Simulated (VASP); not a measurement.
A run of VASP 6.6.1 is set up as follows.

File INCAR:

```
PREC = Accurate
ENCUT = 520
EDIFF = 1E-7
ISMEAR = 0
SIGMA = 0.1
LREAL = F
LASPH = T
NELM = 100
ALGO = Fast
ISIF = 2
LWAVE = F
LCHARG = T
GGA = PE
LELF = T
LVHAR = T
NBANDS = 27
```

KPOINTS

```
Automatic mesh
0
Gamma
  10 10 10
```

File POSCAR:

```
TiAl2
1.0
    1.9666353368     -6.0747358412      0.0000000000
    1.9666353368      6.0747358412      0.0000000000
    0.0000000000      0.0000000000      4.0077470805
Ti Al
2 4
Direct
    0.6560194738      0.3439805262      0.0000000000
    0.3439805262      0.6560194738      0.0000000000
    0.0000000000      0.0000000000      0.0000000000
    0.8270919820      0.1729080180      0.5000000000
    0.1729080180      0.8270919820      0.5000000000
    0.5000000000      0.5000000000      0.5000000000
```

Potentials or basis: VASP PAW PBE potentials, release 64 (Ti_sv, Al).

Command:

```bash
$ cat potpaw_PBE.64/Ti_sv/POTCAR potpaw_PBE.64/Al/POTCAR > POTCAR
$ mpirun -np 1 vasp_std > vasp.out
```

(1) Predict the largest force.

(2) Predict the band gap on the k mesh.

(3) Predict the pressure.

## Answers

(1) 0.005 eV/Å.

(2) none (metal or under the smearing width).

(3) 0.0 GPa.

The PBE single point behind this (6 atoms in its input) took 21 min of wall time on one MPI rank of Intel Xeon 6975P-C (Granite Rapids). The host was shared, so the time is rough.
